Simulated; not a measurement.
**Settings and field gradients in K2FeCuC6N6**

Cell: an entry of the Crystallography Open Database (COD) whose atoms were relaxed with PBE, the cell held.

Space group Fm-3m (No. 225); a = 9.9900 Å.

```
site  Wyckoff  site symmetry       x       y       z
   K       8c           -43m  0.2500  0.2500  0.2500
  Fe       4a           m-3m  0.0000  0.0000  0.0000
  Cu       4b           m-3m  0.5000  0.5000  0.5000
   C      24e           4m.m  0.1828  0.5000  0.5000
   N      24e           4m.m  0.2998  0.5000  0.5000
```

One atom of each set is listed; the run and its k-mesh use a cell of 16 atoms with edges of 7.06, 7.06, 7.06 Å.

Reference run. Method: Kohn–Sham DFT, PBE, plane waves and PAW, scalar-relativistic, collinear spin, 420 eV cutoff, Γ-centred 6×6×6 k-points, Fermi–Dirac smearing 0.05 eV. Start moments as typed (μB): 3 on each Fe, none on the rest.

It gives V_zz (10²¹ V/m²) C -5.41 (η 0.00), N -4.85 (η 0.00), among others. Each of these runs changes the input as listed (caps on SCF iterations aside):

A. total_charge: not typed → 1; scf.initial_density.chi_scale: not typed → 0.1
B. hamiltonian.dispersion: not typed → d4; kpoints.mp_grid.grid: [6, 6, 6] → [8, 8, 8]

Question: How does each run end, and how far do the gradients move?

Answer: 

| run | C V_zz (η) | N V_zz (η) | largest change of a gradient tensor, all atoms | note |
| --- | --- | --- | --- | --- |
| A | -5.14 (0.00) | -3.52 (0.00) | 1.33 | converged; cell charge +1 on a uniform background; absolute moment 1.1 → 2.2 μB |
| B | -5.41 (0.00) | -4.85 (0.00) | 0.00 | converged |

Run A moves them most, on N (V_zz from -4.85 to -3.52).

On the reference run: At this cell the PBE pressure is 7 GPa, so with PBE the cell would grow if it were relaxed. Semilocal functionals can leave a metal where correlation in the d or f shell opens a gap in the real compound, and that would change the values at and beside Cu and Fe. The database entry as given showed forces above 3 eV/Å or a pressure above 30 GPa, though relaxing it moves no atom far. The run lost most of its start moments on Fe; a state with other moments may lie lower. All moments are parallel here, as the start or the cell imposes; many such compounds order antiparallel, where fields and spin densities carried over to other atoms largely cancel. The magnetic order is the one that the run reached from its start moments, not necessarily the measured one (the real compound may not order at all).

Cost: 3 timed runs behind this (inputs of 16 atoms) took 86 s to 3.4 min of wall time each, on one thread of Arm Neoverse V2. Launch command: `dft run input.yaml --threads 1 --pin off --max-ram 3072MiB --backend cpu --events-out ev --progress --plain --runs-dir out`. The hosts were shared with other jobs. The program was a development build.
